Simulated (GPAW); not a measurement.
# MnAu (Pm-3m) in GPAW: a series of runs

Runs on MnAu. Level: PBEsol+U. Tasks: band structure.

Everything below comes from runs of GPAW 26.7.0. Logs are shortened: lines on timing, memory, paths and dates and some standing lists are left out, and cuts for length are marked. The log counts tension as positive stress, the text compression.

## (1) The crystal as given

The structure is cubic, space group Pm-3m (No. 221). Conventional cell: a = 3.208 Å, b = 3.208 Å, c = 3.208 Å, α = 90.00°, β = 90.00°, γ = 90.00°. Around Au (site symmetry m-3m) lie 8 Mn at 2.78 Å. Mn (site symmetry m-3m) has 8 Au at 2.78 Å as nearest neighbours.

The cell comes from a database or a generator and needn't be the stable form of this composition.

## (2) Band structure, PBEsol+U, collinear spin, ferromagnetic start

File run.py:

```python
from ase import Atoms
from ase.dft.bandgap import bandgap
from ase.io import write
from ase.units import GPa
from gpaw import GPAW, PW, setup_paths

setup_paths.insert(0, '.')

atoms = Atoms(['Au', 'Mn'],
              cell=[[3.20775807, 0.0, 0.0],
                    [0.0, 3.20775807, 0.0],
                    [0.0, 0.0, 3.20775807]],
              scaled_positions=[[0.0, 0.0, 0.0],
                                [0.5, 0.5, 0.5]],
              pbc=True)
atoms.set_initial_magnetic_moments([0.0, 4.0])

calc = GPAW(mode=PW(600),
            xc='PBEsol',
            kpts={'size': (8, 8, 8), 'gamma': True},
            occupations={'name': 'fermi-dirac', 'width': 0.05},
            setups={'Au': ':d,4.0'},
            nbands=26,
            convergence={'density': 1e-05, 'energy': 1e-05},
            maxiter=150,
            txt='gpaw.txt')
atoms.calc = calc
energy = atoms.get_potential_energy()
forces = atoms.get_forces()
stress = atoms.get_stress()
calc.write('gs.gpw')
write('result.traj', atoms)
print(f'Energy: {energy:.6f} eV')
print('Forces (eV/A):')
print(forces.round(4))
print('Stress (GPa):', (stress / GPa).round(3))
print('Moments:', calc.get_magnetic_moments().round(3))
print('Fermi level:', round(calc.get_fermi_level(), 4), 'eV')
print(f'Gap: {bandgap(calc)[0]:.4f} eV, direct: {bandgap(calc, direct=True)[0]:.4f} eV')

path = atoms.cell.bandpath('GXMGRX,MR', npoints=80, eps=1e-4)
bs_calc = calc.fixed_density(kpts=path, symmetry='off', nbands=38,
                             convergence={'bands': 'CBM+6.0', 'eigenstates': 1e-6}, txt='bands.txt')
bs = bs_calc.band_structure()
bs.write('bs.json')
print(f'Gap on the path: {bandgap(bs_calc)[0]:.4f} eV')
```

Potentials or basis: PAW data sets generated in the run's folder for this functional, pw.

Command:

```bash
$ gpaw-setup -f PBEsol Au Mn
$ OMP_NUM_THREADS=1 python run.py
```

gpaw.txt:

```text
__  _  _
 | _ |_)|_||  |
 |__||  | ||/\| - 26.7.0

Input parameters:
  mode=PW(ecut=600.0),
  convergence={'density': 1e-05, 'energy': 1e-05},
  kpts=MonkhorstPack(size=(8, 8, 8), gamma=True),
  maxiter=150,
  nbands=26,
  occupations=Occupations(name='fermi-dirac', width=0.05),
  setups={'Au': ':d,4.0'},
  xc=XC(name='PBEsol')

Diagonalizing LCAO Hamiltonian
Converting LCAO to pw mode
   .-------.
  /|       |
 * |       |
 | |  Mn   |
 | .-------.
 |/       /
 Au------*

Atoms  # Å, Bohr magnetons
|   | symbol |        x |        y |        z |    initial magnetic moments |
|---|--------|----------|----------|----------|-----------------------------|
| 0 |     Au | 0.000000 | 0.000000 | 0.000000 | ( 0.0000,  0.0000,  0.0000) |
| 1 |     Mn | 1.603879 | 1.603879 | 1.603879 | ( 0.0000,  0.0000,  4.0000) |

Unit cell  # Å
| periodic |        x |        y |        z |  lengths |    angles |
|----------|----------|----------|----------|----------|-----------|
|      yes | 3.207758 | 0.000000 | 0.000000 | 3.207758 | 90.000000 |
|      yes | 0.000000 | 3.207758 | 0.000000 | 3.207758 | 90.000000 |
|      yes | 0.000000 | 0.000000 | 3.207758 | 3.207758 | 90.000000 |

Number of symmetries: 48
Symmetry operations  # r_c * U_cc + t_c -> r_c
|    | kind |            matrix            |
|----|------|------------------------------|
|  0 |  E   |  1, 0, 0,  0, 1, 0,  0, 0, 1 |
|  1 |  σ   |  1, 0, 0,  0, 1, 0,  0, 0,-1 |
|  2 |  σ   |  1, 0, 0,  0, 0, 1,  0, 1, 0 |
|  3 |  C4  |  1, 0, 0,  0, 0, 1,  0,-1, 0 |
|  4 |  C4  |  1, 0, 0,  0, 0,-1,  0, 1, 0 |
|  5 |  σ   |  1, 0, 0,  0, 0,-1,  0,-1, 0 |
|  6 |  σ   |  1, 0, 0,  0,-1, 0,  0, 0, 1 |
|  7 |  C2  |  1, 0, 0,  0,-1, 0,  0, 0,-1 |
|  8 |  σ   |  0, 1, 0,  1, 0, 0,  0, 0, 1 |
|  9 |  C2  |  0, 1, 0,  1, 0, 0,  0, 0,-1 |
| 10 |  C3  |  0, 1, 0,  0, 0, 1,  1, 0, 0 |
| 11 |  S6  |  0, 1, 0,  0, 0, 1, -1, 0, 0 |
| 12 |  S6  |  0, 1, 0,  0, 0,-1,  1, 0, 0 |
| 13 |  C3  |  0, 1, 0,  0, 0,-1, -1, 0, 0 |
| 14 |  C4  |  0, 1, 0, -1, 0, 0,  0, 0, 1 |
| 15 |  S4  |  0, 1, 0, -1, 0, 0,  0, 0,-1 |
| 16 |  C3  |  0, 0, 1,  1, 0, 0,  0, 1, 0 |
| 17 |  S6  |  0, 0, 1,  1, 0, 0,  0,-1, 0 |
| 18 |  σ   |  0, 0, 1,  0, 1, 0,  1, 0, 0 |
| 19 |  C4  |  0, 0, 1,  0, 1, 0, -1, 0, 0 |
| 20 |  C2  |  0, 0, 1,  0,-1, 0,  1, 0, 0 |
| 21 |  S4  |  0, 0, 1,  0,-1, 0, -1, 0, 0 |
| 22 |  S6  |  0, 0, 1, -1, 0, 0,  0, 1, 0 |
| 23 |  C3  |  0, 0, 1, -1, 0, 0,  0,-1, 0 |
| 24 |  S6  |  0, 0,-1,  1, 0, 0,  0, 1, 0 |
| 25 |  C3  |  0, 0,-1,  1, 0, 0,  0,-1, 0 |
| 26 |  C4  |  0, 0,-1,  0, 1, 0,  1, 0, 0 |
| 27 |  σ   |  0, 0,-1,  0, 1, 0, -1, 0, 0 |
| 28 |  S4  |  0, 0,-1,  0,-1, 0,  1, 0, 0 |
| 29 |  C2  |  0, 0,-1,  0,-1, 0, -1, 0, 0 |
| 30 |  C3  |  0, 0,-1, -1, 0, 0,  0, 1, 0 |
| 31 |  S6  |  0, 0,-1, -1, 0, 0,  0,-1, 0 |
| 32 |  C4  |  0,-1, 0,  1, 0, 0,  0, 0, 1 |
| 33 |  S4  |  0,-1, 0,  1, 0, 0,  0, 0,-1 |
| 34 |  S6  |  0,-1, 0,  0, 0, 1,  1, 0, 0 |
| 35 |  C3  |  0,-1, 0,  0, 0, 1, -1, 0, 0 |
| 36 |  C3  |  0,-1, 0,  0, 0,-1,  1, 0, 0 |
| 37 |  S6  |  0,-1, 0,  0, 0,-1, -1, 0, 0 |
| 38 |  σ   |  0,-1, 0, -1, 0, 0,  0, 0, 1 |
| 39 |  C2  |  0,-1, 0, -1, 0, 0,  0, 0,-1 |
| 40 |  σ   | -1, 0, 0,  0, 1, 0,  0, 0, 1 |
| 41 |  C2  | -1, 0, 0,  0, 1, 0,  0, 0,-1 |
| 42 |  C2  | -1, 0, 0,  0, 0, 1,  0, 1, 0 |
| 43 |  S4  | -1, 0, 0,  0, 0, 1,  0,-1, 0 |
| 44 |  S4  | -1, 0, 0,  0, 0,-1,  0, 1, 0 |
| 45 |  C2  | -1, 0, 0,  0, 0,-1,  0,-1, 0 |
| 46 |  C2  | -1, 0, 0,  0,-1, 0,  0, 0, 1 |
| 47 |  i   | -1, 0, 0,  0,-1, 0,  0, 0,-1 |

BZ-sampling:
  Number of BZ points: 512
  Number of IBZ points: 35

  Monkhorst-Pack size: [8, 8, 8]
  Monkhorst-Pack shift: [0.0625, 0.0625, 0.0625]

K-points  # in reciprocal-cell coordinates
|     |                                coordinates |     weight |
|-----|--------------------------------------------|------------|
|   0 | (  0.00000000,   0.00000000,   0.00000000) | 0.00195312 |
|   1 | (  0.12500000,   0.00000000,   0.00000000) | 0.01171875 |
|   2 | (  0.12500000,   0.12500000,   0.00000000) | 0.02343750 |
|   3 | (  0.12500000,   0.12500000,   0.12500000) | 0.01562500 |
|   4 | (  0.25000000,   0.00000000,   0.00000000) | 0.01171875 |
|   5 | (  0.25000000,   0.12500000,   0.00000000) | 0.04687500 |
|   6 | (  0.25000000,   0.12500000,   0.12500000) | 0.04687500 |
|   7 | (  0.25000000,   0.25000000,   0.00000000) | 0.02343750 |
|   8 | (  0.25000000,   0.25000000,   0.12500000) | 0.04687500 |
|   9 | (  0.25000000,   0.25000000,   0.25000000) | 0.01562500 |
| ... |                                            |            |
|  34 | (  0.50000000,   0.50000000,   0.50000000) | 0.00195312 |

Plane wave coefficients: 1141
Cutoff: 600.0 eV

Spin-components: 2 (collinear spins)
Bands:           26
Projectors:      12
Spin-degeneracy: 1
Datatype:        complex128

Parallelization:
  kpt:    1
  domain: 1
  band:   1

Density:
  Valence electrons: 26.0
  Components: 2
  Grid points: [20 20 20]
  Charge: 0.0  # |e|

Potential:
  Grid points: [20 20 20]

species:
  Au:
    name:    Gold
    Z:       79.0
    valence: 11
    core:    68
    charge:  0.0  # [|e|]
    Hubbard: {U: 4.0,  # eV
              l: 2,
              scale: True}
    compensation charges:
      type: gauss
      rc: 0.42  # [Å]
      lmax: 2
    cutoffs:
      filter: 2.33  # [Å]
      core: 2.81  # [Å]
    projectors
    | kind |    occ | energy [eV] | rcut [Å] |
    |------|--------|-------------|----------|
    |   6s |  1.000 |      -5.766 |    1.323 |
    |   6p |  0.000 |      -0.708 |    1.323 |
    |   5d | 10.000 |      -6.915 |    1.323 |
    |    s |        |      21.446 |    1.323 |
    |    p |        |      26.504 |    1.323 |
    |    d |        |      20.296 |    1.323 |

    Using partial waves for Au as LCAO basis

  Mn:
    name:    Manganese
    Z:       25.0
    valence: 15
    core:    10
    charge:  0.0  # [|e|]
    compensation charges:
      type: gauss
      rc: 0.38  # [Å]
      lmax: 2
    cutoffs:
      filter: 2.14  # [Å]
      core: 0.86  # [Å]
    projectors
    | kind |    occ | energy [eV] | rcut [Å] |
    |------|--------|-------------|----------|
    |   3s |  2.000 |     -85.624 |    1.275 |
    |   4s |  2.000 |      -5.124 |    1.275 |
    |   3p |  6.000 |     -54.486 |    1.281 |
    |   4p |  0.000 |      -1.348 |    1.281 |
    |   3d |  5.000 |      -6.794 |    1.138 |
    |    d |        |      20.417 |    1.138 |

    Using partial waves for Mn as LCAO basis

Reference energy: -547938.968401  # eV

eigensolver:
  PPCG
  Converge bands: occupied
  niter=2

density mixing:
  MSR1-Mixer
  Pratt-step length: 0.05
  Maximum mixing coefficient: 0.75
  Old densities: 10
  SVD Regularization: 0.005
  Good broyden scale: 1.0
  Trust region scale: 1.0
  Backstep threshold: 4.0
  History deletion threshold: 6.0
  Fourier metric: weight=20.0, sigma=0.015

occupation numbers:
  Fermi-Dirac:
    width: 0.0500  # eV

poisson solver:
  ecut: 4800.0  # eV

xc functional:
  name: PBEsol with 2 nearest neighbor stencil

convergence criteria:
- Maximum integral of absolute [dens]ity change: 1e-05 electrons / valence electron
- Maximum [total energy] change in last 3 cyles: 1e-05 eV / valence electron
- Maximum integral of absolute [eigenst]ate change: 4e-08 eV^2 / valence electron
maximum number of iterations: 150

SCF iterations
|iter     | |      energy | eigst |  dens |  magmom |
|---------|-|-------------|-------|-------|---------|
|iter:   1| |  -13.903569 | -0.25 |       |  +4.0036|
|iter:   2| |  -13.658960 | -2.61 | -1.17 |  +3.9954|
|iter:   3| |  -13.381575 | -2.64 | -1.25 |  +3.9851|
|iter:   4| |  -13.379386 | -3.29 | -1.55 |  +4.0048|
|iter:   5| |  -13.385937 | -3.84 | -1.79 |  +4.0317|
|iter:   6| |  -13.389415 | -3.90 | -2.14 |  +4.0585|
|iter:   7| |  -13.389548 | -5.46 | -2.83 |  +4.0657|
|iter:   8| |  -13.389575c| -5.98 | -3.18 |  +4.0714|
|iter:   9| |  -13.389575c| -7.75c| -3.99 |  +4.0720|
|iter:  10| |  -13.389575c| -8.34c| -4.39 |  +4.0724|
|iter:  11| |  -13.389575c| -9.05c| -5.10c|  +4.0724|

Converged in 11 steps
Energy contributions relative to reference atoms: (reference = -547938.968401)

Energy contributions:
  Kinetic:          15.714434
  Coulomb:         -13.875442
  Zero:              0.096382
  External:          0.000000
  Xc:              -15.320124
  Entropy:          -0.009652
  Spinorbit:         0.000000
  ----------------------------
  Free energy:     -13.394401
  Extrapolated:    -13.389575

dipole moment: (-10.991512, -10.991512, -10.991512)  # |e|*Ang

Total magnetic moment: (0.000000, 0.000000, 4.072429)

Local magnetic moments
|        x |        y |        z |
|----------|----------|----------|
| 0.000000 | 0.000000 | 0.046853 |  # Au   0
| 0.000000 | 0.000000 | 3.792019 |  # Mn   1

Fermi level: 8.439
Eigenvalues  # (at kpt = [0.000, 0.000, 0.000])
| band index |      eig [eV] | occ [0-1] |      eig [eV] | occ [0-1] |
|------------|---------------|-----------|---------------|-----------|
|          0 |       -72.645 |     1.000 |       -68.451 |     1.000 |
|        ... |               |           |               |           |
|          5 |         1.303 |     1.000 |         1.584 |     1.000 |
|          6 |         1.303 |     1.000 |         1.584 |     1.000 |
|          7 |         3.210 |     1.000 |         3.585 |     1.000 |
|          8 |         3.210 |     1.000 |         3.585 |     1.000 |
|          9 |         3.210 |     1.000 |         3.585 |     1.000 |
|         10 |         5.847 |     1.000 |         9.160 |     0.000 |
|         11 |         5.847 |     1.000 |         9.160 |     0.000 |
|         12 |         6.800 |     1.000 |        10.284 |     0.000 |
|         13 |         6.800 |     1.000 |        10.284 |     0.000 |
|         14 |         6.800 |     1.000 |        10.284 |     0.000 |
|         15 |        14.869 |     0.000 |        15.408 |     0.000 |
|         16 |        14.869 |     0.000 |        15.408 |     0.000 |
|         17 |        14.869 |     0.000 |        15.408 |     0.000 |
|         18 |        20.280 |     0.000 |        21.438 |     0.000 |
|         19 |        21.577 |     0.000 |        22.773 |     0.000 |
|        ... |               |           |               |           |
|         25 |        32.759 |     0.000 |        33.068 |     0.000 |

No gap
No difference between direct/indirect transitions

Forces  # eV/Ang
|       x |       y |       z |
|---------|---------|---------|
| 0.00000 | 0.00000 | 0.00000 |  # Au   0
| 0.00000 | 0.00000 | 0.00000 |  # Mn   1

Stress tensor  # eV/Ang^3
|        x |        y |        z |
|----------|----------|----------|
| 0.027788 | 0.000000 | 0.000000 |
| 0.000000 | 0.027788 | 0.000000 |
| 0.000000 | 0.000000 | 0.027788 |

# Writing to gs.gpw (mode='')
```

Run time: 72 s. Hardware: 1 thread of Arm Neoverse V2, shared host; peak memory 0.34 GiB.

What came out:

```yaml
Free_energy: -13.3944 eV
Pressure: -4.5 GPa
Band_gap_along_the_path: none (metal or under the smearing width)
Net_moment: 4.07 μB per cell
Site_moments: Au +0.05; Mn +3.79 μB
```

Levels at the corners of the path, in eV from the Fermi level:
Spin up:
```tsv
point	band 12	band 13	band 14	band 15	band 16	band 17	band 18	band 19
Γ	-2.59	-1.64	-1.64	-1.64	6.43	6.43	6.43	11.84
X	-2.80	-2.65	-2.65	-2.14	-1.21	12.50	12.50	12.61
M	-1.89	-1.47	-1.47	-0.77	-0.77	2.80	4.78	13.35
Γ	-2.59	-1.64	-1.64	-1.64	6.43	6.43	6.43	11.84
R	-3.58	-1.86	-1.86	3.77	5.64	5.83	5.83	5.83
X	-2.80	-2.65	-2.65	-2.14	-1.21	12.50	12.50	12.61
M	-1.89	-1.47	-1.47	-0.77	-0.77	2.80	4.78	13.35
R	-3.58	-1.86	-1.86	3.77	5.64	5.83	5.83	5.83
```
Spin down:
| point | band 9 | band 10 | band 11 | band 12 | band 13 | band 14 |
| --- | --- | --- | --- | --- | --- | --- |
| Γ | -4.85 | -4.85 | 0.72 | 0.72 | 1.85 | 1.85 |
| X | -4.63 | -3.82 | -2.63 | 0.02 | 0.64 | 0.64 |
| M | -4.12 | -1.66 | -0.35 | -0.35 | 1.06 | 1.84 |
| Γ | -4.85 | -4.85 | 0.72 | 0.72 | 1.85 | 1.85 |
| R | -4.07 | -1.13 | -1.13 | -1.13 | 2.21 | 2.21 |
| X | -4.63 | -3.82 | -2.63 | 0.02 | 0.64 | 0.64 |
| M | -4.12 | -1.66 | -0.35 | -0.35 | 1.06 | 1.84 |
| R | -4.07 | -1.13 | -1.13 | -1.13 | 2.21 | 2.21 |

Caveat: with these Cu and Au data sets, volumes or pressures lay over 1.5 % or 2 GPa off other programs in two to four cells of ten; spin-orbit coupling is left out, which moves the levels of the heavy elements; the U is typed as a test and isn't derived for this compound. The state reached can hang on the start; a lower one may exist.

## (3) Band structure, PBEsol+U, collinear spin, ferromagnetic start

run.py: that of step 2 with these lines changed.

```diff
@@ -21,3 +21,3 @@
             occupations={'name': 'fermi-dirac', 'width': 0.05},
-            setups={'Au': ':d,4.0'},
+            setups={'Au': ':d,6.0'},
             nbands=26,
```

Potentials or basis: PAW data sets generated in the run's folder for this functional, pw.

Command:

```bash
$ gpaw-setup -f PBEsol Au Mn
$ OMP_NUM_THREADS=1 python run.py
```

It took 71 s on 1 thread of Arm Neoverse V2, shared host; peak memory 0.34 GiB.

Results (log left out):

```yaml
Free_energy: -13.2506 eV
Pressure: -4.1 GPa
Band_gap_along_the_path: none (metal or under the smearing width)
Net_moment: 4.09 μB per cell
Site_moments: Au +0.04; Mn +3.81 μB
```

Levels at the corners of the path, in eV from the Fermi level:
Spin up:
```csv
point,band 11,band 12,band 13,band 14,band 15,band 16,band 17,band 18,band 19
Γ,-2.70,-2.70,-1.72,-1.72,-1.72,6.54,6.54,6.54,11.99
X,-3.37,-3.04,-2.66,-2.66,-2.16,-1.20,12.65,12.66,12.66
M,-2.46,-1.90,-1.59,-1.59,-0.67,-0.67,2.93,4.63,13.45
Γ,-2.70,-2.70,-1.72,-1.72,-1.72,6.54,6.54,6.54,11.99
R,-3.57,-3.57,-1.88,-1.88,4.04,5.66,5.96,5.96,5.96
X,-3.37,-3.04,-2.66,-2.66,-2.16,-1.20,12.65,12.66,12.66
M,-2.46,-1.90,-1.59,-1.59,-0.67,-0.67,2.93,4.63,13.45
R,-3.57,-3.57,-1.88,-1.88,4.04,5.66,5.96,5.96,5.96
```
Spin down:
```csv
point,band 7,band 8,band 9,band 10,band 11,band 12,band 13,band 14,band 15,band 16
Γ,-7.39,-5.40,-5.40,-5.40,0.67,0.67,1.83,1.83,1.83,7.10
X,-5.93,-5.93,-5.20,-3.73,-2.85,0.02,0.67,0.67,1.50,2.43
M,-6.10,-6.10,-4.77,-1.72,-0.23,-0.23,1.01,1.79,1.79,2.17
Γ,-7.39,-5.40,-5.40,-5.40,0.67,0.67,1.83,1.83,1.83,7.10
R,-6.93,-4.73,-4.73,-1.06,-1.06,-1.06,2.20,2.20,4.00,7.34
X,-5.93,-5.93,-5.20,-3.73,-2.85,0.02,0.67,0.67,1.50,2.43
M,-6.10,-6.10,-4.77,-1.72,-0.23,-0.23,1.01,1.79,1.79,2.17
R,-6.93,-4.73,-4.73,-1.06,-1.06,-1.06,2.20,2.20,4.00,7.34
```

Caveat: with these Cu and Au data sets, volumes or pressures lay over 1.5 % or 2 GPa off other programs in two to four cells of ten; spin-orbit coupling is left out, which moves the levels of the heavy elements; the U is typed as a test and isn't derived for this compound. The state reached can hang on the start; a lower one may exist.

## (4) Band structure, PBEsol+U, collinear spin, ferromagnetic start

run.py: that of step 3 with these lines changed.

```diff
@@ -21,3 +21,3 @@
             occupations={'name': 'fermi-dirac', 'width': 0.05},
-            setups={'Au': ':d,6.0'},
+            setups={'Au': ':d,8.0'},
             nbands=26,
```

Command:

```bash
$ gpaw-setup -f PBEsol Au Mn
$ OMP_NUM_THREADS=1 python run.py
```

Wall time 71 s (1 thread of Arm Neoverse V2, shared host); peak memory 0.33 GiB.

It converged, with:

| Item | Value |
| --- | --- |
| Free energy | -13.2122 eV |
| Pressure | -3.7 GPa |
| Band gap along the path | none (metal or under the smearing width) |
| Net moment | 4.11 μB per cell |
| Site moments | Au +0.03; Mn +3.82 μB |

Levels at the corners of the path, in eV from the Fermi level:
Spin up:
| point | band 12 | band 13 | band 14 | band 15 | band 16 | band 17 | band 18 | band 19 |
| --- | --- | --- | --- | --- | --- | --- | --- | --- |
| Γ | -2.79 | -1.79 | -1.79 | -1.79 | 6.64 | 6.64 | 6.64 | 12.13 |
| X | -3.24 | -2.67 | -2.67 | -2.17 | -1.20 | 12.69 | 12.79 | 12.79 |
| M | -1.91 | -1.70 | -1.70 | -0.58 | -0.58 | 3.04 | 4.48 | 13.54 |
| Γ | -2.79 | -1.79 | -1.79 | -1.79 | 6.64 | 6.64 | 6.64 | 12.13 |
| R | -3.55 | -1.89 | -1.89 | 4.29 | 5.68 | 6.08 | 6.08 | 6.08 |
| X | -3.24 | -2.67 | -2.67 | -2.17 | -1.20 | 12.69 | 12.79 | 12.79 |
| M | -1.91 | -1.70 | -1.70 | -0.58 | -0.58 | 3.04 | 4.48 | 13.54 |
| R | -3.55 | -1.89 | -1.89 | 4.29 | 5.68 | 6.08 | 6.08 | 6.08 |
Spin down:
| point | band 7 | band 8 | band 9 | band 10 | band 11 | band 12 | band 13 | band 14 | band 15 | band 16 |
| --- | --- | --- | --- | --- | --- | --- | --- | --- | --- | --- |
| Γ | -8.01 | -6.03 | -6.03 | -6.03 | 0.61 | 0.61 | 1.81 | 1.81 | 1.81 | 7.22 |
| X | -6.54 | -6.54 | -5.85 | -3.65 | -3.03 | 0.03 | 0.69 | 0.69 | 1.50 | 2.43 |
| M | -6.69 | -6.69 | -5.49 | -1.76 | -0.12 | -0.12 | 0.95 | 1.75 | 1.75 | 2.16 |
| Γ | -8.01 | -6.03 | -6.03 | -6.03 | 0.61 | 0.61 | 1.81 | 1.81 | 1.81 | 7.22 |
| R | -7.48 | -5.45 | -5.45 | -1.00 | -1.00 | -1.00 | 2.19 | 2.19 | 4.25 | 7.31 |
| X | -6.54 | -6.54 | -5.85 | -3.65 | -3.03 | 0.03 | 0.69 | 0.69 | 1.50 | 2.43 |
| M | -6.69 | -6.69 | -5.49 | -1.76 | -0.12 | -0.12 | 0.95 | 1.75 | 1.75 | 2.16 |
| R | -7.48 | -5.45 | -5.45 | -1.00 | -1.00 | -1.00 | 2.19 | 2.19 | 4.25 | 7.31 |

Caveat: with these Cu and Au data sets, volumes or pressures lay over 1.5 % or 2 GPa off other programs in two to four cells of ten; spin-orbit coupling is left out, which moves the levels of the heavy elements; the U is typed as a test and isn't derived for this compound. The state reached can hang on the start; a lower one may exist.

## (5) Overview

```csv
U,pressure (GPa),moment (μB)
Au d U = 4 eV,-4.5,4.07
Au d U = 6 eV,-4.1,4.09
Au d U = 8 eV,-3.7,4.11
```

Alike in all rows: task band structure; level PBEsol+U; potentials or basis PAW data sets generated in the run's folder for this functional, pw; spin collinear, ferromagnetic start; cell as given; k mesh 8 × 8 × 8; cutoff (eV) 600; smearing fermi-dirac 0.05 eV.

Caveats: with these Cu and Au data sets, volumes or pressures lay over 1.5 % or 2 GPa off other programs in two to four cells of ten; spin-orbit coupling is left out, which moves the levels of the heavy elements; the U is typed as a test and isn't derived for this compound.

Absolute energies hang on the potentials; compare differences alone.
